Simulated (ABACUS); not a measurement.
# AlP (F-43m) in ABACUS: notebook

Runs on AlP. Level: PBE. Tasks: equation of state.

Program: ABACUS 3.10.1. These are calculated values, not measurements. Logs are shortened: lines on timing, memory, paths and dates and some standing lists are left out, and cuts for length are marked.

**1. Starting point**

Symmetry: F-43m, No. 216, cubic system. The conventional cell has a = 5.451 Å, b = 5.451 Å, c = 5.451 Å, α = 90.00°, β = 90.00°, γ = 90.00°. P (site symmetry -43m) is surrounded by 4 Al at 2.36 Å. Around Al (site symmetry -43m) lie 4 P at 2.36 Å.

**2. Equation of state, PBE, 19.03 Å³/atom (volume scaled by 0.94)**

File INPUT:

```
INPUT_PARAMETERS
suffix              AlP
calculation         scf
basis_type          lcao
pseudo_dir          ./
orbital_dir         ./
symmetry            1
dft_functional      pbe
ecutwfc             100
pseudo_rcut         10
nspin               1
nbands              8
ks_solver           genelpa
smearing_method     fd
smearing_sigma      0.00367493
scf_thr             1e-07
scf_nmax            100
mixing_type         broyden
mixing_beta         0.7
cal_force           1
cal_stress          1
out_mul             1
```

File STRU:

```
ATOMIC_SPECIES
P 30.9738 P.upf
Al 26.9815 Al.upf

NUMERICAL_ORBITAL
P_confined-atom_7au_2s2p1d.orb
Al_confined-atom_8au_2s2p1d.orb

LATTICE_CONSTANT
1.8897261246

LATTICE_VECTORS
0.0000000000 2.6698619393 2.6698619393
2.6698619393 0.0000000000 2.6698619393
2.6698619393 2.6698619393 0.0000000000

ATOMIC_POSITIONS
Direct

P
0.0
1
0.7500000000 0.7500000000 0.7500000000 1 1 1

Al
0.0
1
0.0000000000 0.0000000000 0.0000000000 1 1 1
```

File KPT:

```
K_POINTS
0
Gamma
8 8 8 0 0 0
```

Potentials or basis: PseudoDojo NC SR 0.4.1 PBE standard, DZP LCAO (the cutoffs set its grid).

The run is started by

```console
$ OMP_NUM_THREADS=1 mpirun -np 4 abacus > log
```

running log:

```text
ABACUS v3.10.1

               Atomic-orbital Based Ab-initio Computation at UStc

 ------------------------------------------------------------------------------------

 READING GENERAL INFORMATION
                           global_out_dir = OUT.AlP/
                           global_in_card = INPUT
                               pseudo_dir = ./
                              orbital_dir = ./
                                    DSIZE = 4
                                    GSIZE = 1

 READING UNITCELL INFORMATION
                                    ntype = 2
                  lattice constant (Bohr) = 1.88973
              lattice constant (Angstrom) = 1

 READING ATOM TYPE 1
                               atom label = P
                      L=0, number of zeta = 2
                      L=1, number of zeta = 2
                      L=2, number of zeta = 1
             number of atom for this type = 1

 READING ATOM TYPE 2
                               atom label = Al
                      L=0, number of zeta = 2
                      L=1, number of zeta = 2
                      L=2, number of zeta = 1
             number of atom for this type = 1

                        TOTAL ATOM NUMBER = 2
DIRECT COORDINATES
    atom                   x                   y                   z     mag                  vx                  vy                  vz
taud_P1            0.7500000000        0.7500000000        0.7500000000  0.0000        0.0000000000        0.0000000000        0.0000000000
taud_Al1            0.0000000000        0.0000000000        0.0000000000  0.0000        0.0000000000        0.0000000000        0.0000000000

                          Volume (Bohr^3) = 256.858
                             Volume (A^3) = 38.0624

 Lattice vectors: (Cartesian coordinate: in unit of a_0)
                   +0            +2.66986            +2.66986
             +2.66986                  +0            +2.66986
             +2.66986            +2.66986                  +0
 Reciprocal vectors: (Cartesian coordinate: in unit of 2 pi/a_0)
            -0.187276           +0.187276           +0.187276
            +0.187276           -0.187276           +0.187276
            +0.187276           +0.187276           -0.187276
 The esolver type has been set to : ksdft_lcao

                PAO radial cut off (Bohr) = 10

 Read in pseudopotential file is P.upf
                     pseudopotential type = NC
          exchange-correlation functional = PBE
                 nonlocal core correction = 1
                        valence electrons = 5
                                     lmax = 2
                           number of zeta = 2
                     number of projectors = 6
                           L of projector = 0
[... 5 lines left out ...]
                PAO radial cut off (Bohr) = 10

 Read in pseudopotential file is Al.upf
                     pseudopotential type = NC
          exchange-correlation functional = PBE
                 nonlocal core correction = 1
                        valence electrons = 3
                                     lmax = 2
                           number of zeta = 2
                     number of projectors = 6
                           L of projector = 0
                           L of projector = 0
                           L of projector = 1
                           L of projector = 1
                           L of projector = 2
                           L of projector = 2
     initial pseudo atomic orbital number = 8

 SETUP THE ELECTRONS NUMBER
             electron number of element P = 5
       total electron number of element P = 5
            electron number of element Al = 3
      total electron number of element Al = 3
            AUTOSET number of electrons:  = 8
                           occupied bands = 4
                                   NLOCAL = 26
                                   NBANDS = 8
                                   NBANDS = 8
                                   NLOCAL = 26

 SETUP THE PLANE WAVE BASIS
 energy cutoff for charge/potential (unit:Ry) = 400
            fft grid for charge/potential = [ 45, 45, 45 ]
                        fft grid division = [ 3, 3, 3 ]
        big fft grid for charge/potential = [ 15, 15, 15 ]
                                     nbxx = 900
                                     nrxx = 24300

 SETUP PLANE WAVES FOR CHARGE/POTENTIAL
                    number of plane waves = 34621
                         number of sticks = 1393

 PARALLEL PW FOR CHARGE/POTENTIAL
     PROC   COLUMNS(POT)             PW
        1            348           8654
        2            348           8655
        3            348           8654
        4            349           8658
 --------------- sum -------------------
        4           1393          34621
                            number of |g| = 344
                                  max |g| = 36.0542
[... 84 lines left out ...]
[... K-POINTS DIRECT COORDINATES: 29 rows ...]

           k-point number in this process = 29
       minimum distributed K point number = 29
[... stars of the k points ...]

[... K-POINTS CARTESIAN COORDINATES: 29 rows ...]

[... K-POINTS DIRECT COORDINATES: 29 rows ...]

 SETUP PLANE WAVES FOR WAVE FUNCTIONS
     energy cutoff for wavefunc (unit:Ry) = 100
              fft grid for wave functions = [ 45, 45, 45 ]
                    number of plane waves = 5577
                         number of sticks = 421

 PARALLEL PW FOR WAVE FUNCTIONS
     PROC   COLUMNS(POT)             PW
        1            105           1394
        2            105           1394
        3            106           1395
        4            105           1394
 --------------- sum -------------------
        4            421           5577

 SET NONLOCAL PSEUDOPOTENTIAL PROJECTORS
 SET NONLOCAL PSEUDOPOTENTIAL PROJECTORS
 max number of nonlocal projetors among all species is 6

 -------------------------------------------
 SELF-CONSISTENT
 -------------------------------------------

 SETUP SEARCHING RADIUS FOR PROGRAM TO SEARCH ADJACENT ATOMS
                  longest orb rcut (Bohr) = 8
   longest nonlocal projector rcut (Bohr) = 1.78
                     search radius (Bohr) = 19.6
              searching radius is (Bohr)) = 19.6
         searching radius unit is (Bohr)) = 1.89
                         PeriodicBoundary = 1
                        Radius(unit:lat0) = 10.4
                                   glayer = [ 5, 5, 5 ]
                             glayer_minus = [ 4, 4, 4 ]

Find the coordinate range of the input atom(unit:lat0).
                                  min_tau = [ -21.4, -21.4, -21.4 ]
                                  max_tau = [ 25.4, 25.4, 25.4 ]
                                BoxNumber = [ 9, 9, 9 ]

 SETUP EXTENDED REAL SPACE GRID FOR GRID INTEGRATION
                          real space grid = [ 45, 45, 45 ]
                 big cell numbers in grid = [ 15, 15, 15 ]
             meshcell numbers in big cell = [ 3, 3, 3 ]
                        extended fft grid = [ 21, 21, 21 ]
                dimension of extened grid = [ 58, 58, 58 ]
                            UnitCellTotal = 125
              Atom number in sub-FFT-grid = 2
    Local orbitals number in sub-FFT-grid = 26
                                ParaV.nnr = 12427
                                 init_chg = atomic

 LCAO ALGORITHM --------------- ION=   1  ELEC=   1--------------------------------

 Density error is 0.168078022348
----------------------------------------------------------
     Energy           Rydberg                 eV
----------------------------------------------------------
 E_KohnSham     -18.5410552438       -252.2639982480
 E_Harris       -18.1090767676       -246.3866295582
 E_Fermi        0.4421077384         6.0151843727
----------------------------------------------------------
[... 80 lines left out ...]
 Density error is 6.1680035539e-08
----------------------------------------------------------
     Energy           Rydberg                 eV
----------------------------------------------------------
 E_KohnSham     -18.5552288516       -252.4568400753
 E_KS(sigma->0) -18.5552288511       -252.4568400692
 E_Harris       -18.5552286492       -252.4568373222
 E_band         0.6325960002         8.6069101345
 E_one_elec     3.9062464615         53.1472096681
 E_Hartree      1.7337549945         23.5889468610
 E_xc           -6.3624840437        -86.5660364282
 E_Ewald        -17.8327462629       -242.6269601641
 E_entropy(-TS) -0.0000000009        -0.0000000121
 E_descf        0.0000000000         0.0000000000
 E_exx          0.0000000000         0.0000000000
 E_Fermi        0.4729982011         6.4354706785
----------------------------------------------------------

 charge density convergence is achieved
 final etot is -252.45684008 eV
 EFERMI = 6.4354706785 eV

 STATE ENERGY(eV) AND OCCUPATIONS    NSPIN == 1
 1/29 kpoint (Cartesian) = 0.0000 0.0000 0.0000 (1069 pws)
       1       -6.15954     0.00390625
       2        5.70290     0.00390625
       3        5.70290     0.00390625
       4        5.70290     0.00390625
       5        9.95715    1.00657e-33
       6        10.3363    5.12514e-37
       7        10.3363    5.12514e-37
       8        10.3363    5.12514e-37
[... 41 lines left out ...]
 6/29 kpoint (Cartesian) = 0.0000 0.0000 0.046819 (1089 pws)
       1       -5.92722      0.0234375
       2        4.60949      0.0234375
       3        5.18930      0.0234375
       4        5.18930      0.0234375
       5        9.72200    6.65983e-31
       6        10.9809    7.74724e-42
       7        11.1968    1.03091e-43
       8        11.1968    1.03091e-43

[... levels at 23 further k points ...]

 correction force for each atom along direction 1 is 0.0145018
 correction force for each atom along direction 2 is 0.00835536
 correction force for each atom along direction 3 is 0.0134059
------------------------------------------------------------------------------------------
 TOTAL-FORCE (eV/Angstrom)
------------------------------------------------------------------------------------------
                        P1         0.0000000000         0.0000000000         0.0000000000
                       Al1         0.0000000000         0.0000000000         0.0000000000
------------------------------------------------------------------------------------------

----------------------------------------------------------------
 TOTAL-STRESS (KBAR)
----------------------------------------------------------------
       106.7740396137         0.0000000000        -0.0000000000
        -0.0000000000       106.7740396137         0.0000000000
        -0.0000000000         0.0000000000       106.7740396137
----------------------------------------------------------------
 TOTAL-PRESSURE: 106.774040 KBAR

 --------------------------------------------
 !FINAL_ETOT_IS -252.4568400752786488 eV
 --------------------------------------------
```

Run time: 4.3 s. Hardware: 4 MPI ranks of AMD EPYC 7B13 (Zen 3), shared host; peak memory 0.4 GiB.

Results:

- Free energy: -252.4568 eV
- Pressure: 10.7 GPa
- Band gap on the k mesh: 1.44 eV, indirect (least direct gap 3.71 eV)
- Mulliken charges: P +0.19; Al -0.19 e

Caveat: the atomic orbitals were generated for these runs and aren't a published set; Mulliken charges move with the basis; the basis of atomic orbitals isn't converged, which shifts pressures, moduli and gaps.

**3. Equation of state, PBE, 19.44 Å³/atom (volume scaled by 0.96)**

INPUT is that of step 2.

STRU: that of step 2 with these lines changed.

```diff
@@ -12,5 +12,5 @@
 LATTICE_VECTORS
-0.0000000000 2.6698619393 2.6698619393
-2.6698619393 0.0000000000 2.6698619393
-2.6698619393 2.6698619393 0.0000000000
+0.0000000000 2.6886644034 2.6886644034
+2.6886644034 0.0000000000 2.6886644034
+2.6886644034 2.6886644034 0.0000000000
```

KPT is that of step 2.

Potentials or basis: PseudoDojo NC SR 0.4.1 PBE standard, DZP LCAO (the cutoffs set its grid).

The run is started by

```console
$ OMP_NUM_THREADS=1 mpirun -np 4 abacus > log
```

Wall time 4 s (4 MPI ranks of AMD EPYC 7B13 (Zen 3), shared host); peak memory 0.4 GiB.

The run converged. Its results:

| Quantity | Value |
| --- | --- |
| Free energy | -252.5043 eV |
| Pressure | 8.1 GPa |
| Band gap on the k mesh | 1.49 eV, indirect (least direct gap 3.71 eV) |
| Mulliken charges | P +0.19; Al -0.19 e |

Caveat: the atomic orbitals were generated for these runs and aren't a published set; Mulliken charges move with the basis; the basis of atomic orbitals isn't converged, which shifts pressures, moduli and gaps.

**4. Equation of state, PBE, 19.84 Å³/atom (volume scaled by 0.98)**

INPUT is that of step 3.

STRU: that of step 3 with these lines changed.

```diff
@@ -12,5 +12,5 @@
 LATTICE_VECTORS
-0.0000000000 2.6886644034 2.6886644034
-2.6886644034 0.0000000000 2.6886644034
-2.6886644034 2.6886644034 0.0000000000
+0.0000000000 2.7072075025 2.7072075025
+2.7072075025 0.0000000000 2.7072075025
+2.7072075025 2.7072075025 0.0000000000
```

KPT is that of step 3.

The run is started by

```console
$ OMP_NUM_THREADS=1 mpirun -np 4 abacus > log
```

It took 4.3 s on 4 MPI ranks of AMD EPYC 7B13 (Zen 3), shared host; peak memory 0.44 GiB.

Results (log left out):

| Quantity | Value |
| --- | --- |
| Free energy | -252.5396 eV |
| Pressure | 5.9 GPa |
| Band gap on the k mesh | 1.54 eV, indirect (least direct gap 3.71 eV) |
| Mulliken charges | P +0.18; Al -0.18 e |

Caveat: the atomic orbitals were generated for these runs and aren't a published set; Mulliken charges move with the basis; the basis of atomic orbitals isn't converged, which shifts pressures, moduli and gaps.

**5. Equation of state, PBE, 20.25 Å³/atom**

INPUT is that of step 4.

STRU: that of step 4 with these lines changed.

```diff
@@ -12,5 +12,5 @@
 LATTICE_VECTORS
-0.0000000000 2.7072075025 2.7072075025
-2.7072075025 0.0000000000 2.7072075025
-2.7072075025 2.7072075025 0.0000000000
+0.0000000000 2.7255000000 2.7255000000
+2.7255000000 0.0000000000 2.7255000000
+2.7255000000 2.7255000000 0.0000000000
```

KPT is that of step 4.

The run is started by

```console
$ OMP_NUM_THREADS=1 mpirun -np 4 abacus > log
```

Run time: 3.8 s. Hardware: 4 MPI ranks of AMD EPYC 7B13 (Zen 3), shared host; peak memory 0.4 GiB.

It converged, with:

- Free energy: -252.5639 eV
- Pressure: 3.8 GPa
- Band gap on the k mesh: 1.58 eV, indirect (least direct gap 3.64 eV)
- Mulliken charges: P +0.18; Al -0.18 e

Caveat: the atomic orbitals were generated for these runs and aren't a published set; Mulliken charges move with the basis; the basis of atomic orbitals isn't converged, which shifts pressures, moduli and gaps.

**6. Equation of state, PBE, 20.65 Å³/atom (volume scaled by 1.02)**

INPUT is that of step 5.

STRU: that of step 5 with these lines changed.

```diff
@@ -12,5 +12,5 @@
 LATTICE_VECTORS
-0.0000000000 2.7255000000 2.7255000000
-2.7255000000 0.0000000000 2.7255000000
-2.7255000000 2.7255000000 0.0000000000
+0.0000000000 2.7435501949 2.7435501949
+2.7435501949 0.0000000000 2.7435501949
+2.7435501949 2.7435501949 0.0000000000
```

KPT is that of step 5.

Potentials or basis: PseudoDojo NC SR 0.4.1 PBE standard, DZP LCAO (the cutoffs set its grid).

The run is started by

```console
$ OMP_NUM_THREADS=1 mpirun -np 4 abacus > log
```

Run time: 4 s. Hardware: 4 MPI ranks of AMD EPYC 7B13 (Zen 3), shared host; peak memory 0.44 GiB.

The run converged. Its results:

| Property | Result |
| --- | --- |
| Free energy | -252.5782 eV |
| Pressure | 1.9 GPa |
| Band gap on the k mesh | 1.62 eV, indirect (least direct gap 3.47 eV) |
| Mulliken charges | P +0.18; Al -0.18 e |

Caveat: the atomic orbitals were generated for these runs and aren't a published set; Mulliken charges move with the basis; the basis of atomic orbitals isn't converged, which shifts pressures, moduli and gaps.

**7. Equation of state, PBE, 21.06 Å³/atom (volume scaled by 1.04)**

INPUT is that of step 6.

STRU: that of step 6 with these lines changed.

```diff
@@ -12,5 +12,5 @@
 LATTICE_VECTORS
-0.0000000000 2.7435501949 2.7435501949
-2.7435501949 0.0000000000 2.7435501949
-2.7435501949 2.7435501949 0.0000000000
+0.0000000000 2.7613659551 2.7613659551
+2.7613659551 0.0000000000 2.7613659551
+2.7613659551 2.7613659551 0.0000000000
```

KPT is that of step 6.

The run is started by

```console
$ OMP_NUM_THREADS=1 mpirun -np 4 abacus > log
```

It took 3.9 s on 4 MPI ranks of AMD EPYC 7B13 (Zen 3), shared host; peak memory 0.4 GiB.

The run converged. Its results:

```yaml
Free_energy: -252.5834 eV
Pressure: 0.2 GPa
Band_gap_on_the_k_mesh: 1.66 eV, indirect (least direct gap 3.29 eV)
Mulliken_charges: P +0.17; Al -0.17 e
```

Caveat: the atomic orbitals were generated for these runs and aren't a published set; Mulliken charges move with the basis; the basis of atomic orbitals isn't converged, which shifts pressures, moduli and gaps.

**8. Equation of state, PBE, 21.46 Å³/atom (volume scaled by 1.06)**

INPUT is that of step 7.

STRU: that of step 7 with these lines changed.

```diff
@@ -12,5 +12,5 @@
 LATTICE_VECTORS
-0.0000000000 2.7613659551 2.7613659551
-2.7613659551 0.0000000000 2.7613659551
-2.7613659551 2.7613659551 0.0000000000
+0.0000000000 2.7789547475 2.7789547475
+2.7789547475 0.0000000000 2.7789547475
+2.7789547475 2.7789547475 0.0000000000
```

KPT is that of step 7.

The run is started by

```console
$ OMP_NUM_THREADS=1 mpirun -np 4 abacus > log
```

It took 4 s on 4 MPI ranks of AMD EPYC 7B13 (Zen 3), shared host; peak memory 0.4 GiB.

Results (log left out):

```
Free energy            : -252.5805 eV
Pressure               : -1.3 GPa
Band gap on the k mesh : 1.69 eV, indirect (least direct gap 3.11 eV)
Mulliken charges       : P +0.16; Al -0.16 e
```

Caveat: the atomic orbitals were generated for these runs and aren't a published set; Mulliken charges move with the basis; the basis of atomic orbitals isn't converged, which shifts pressures, moduli and gaps.

**9. Equation of state, PBE**

Potentials or basis: PseudoDojo NC SR 0.4.1 PBE standard, DZP LCAO (the cutoffs set its grid).

This step only gathers the single runs of the series.

What came out:

| Quantity | Value |
| --- | --- |
| Equilibrium volume | 21.11 Å³/atom |
| Bulk modulus | 83 GPa |
| Pressure derivative of the bulk modulus | 4.1 |

Energy against volume, from the lowest point:
```csv
volume (Å³/atom),energy (meV/atom)
19.031,63.30
19.436,39.56
19.841,21.91
20.246,9.77
20.651,2.62
21.056,0.00
21.461,1.47
```

Caveat: the atomic orbitals were generated for these runs and aren't a published set; the basis of atomic orbitals isn't converged, which shifts pressures, moduli and gaps. PBE usually gives volumes a little too large and moduli too small.
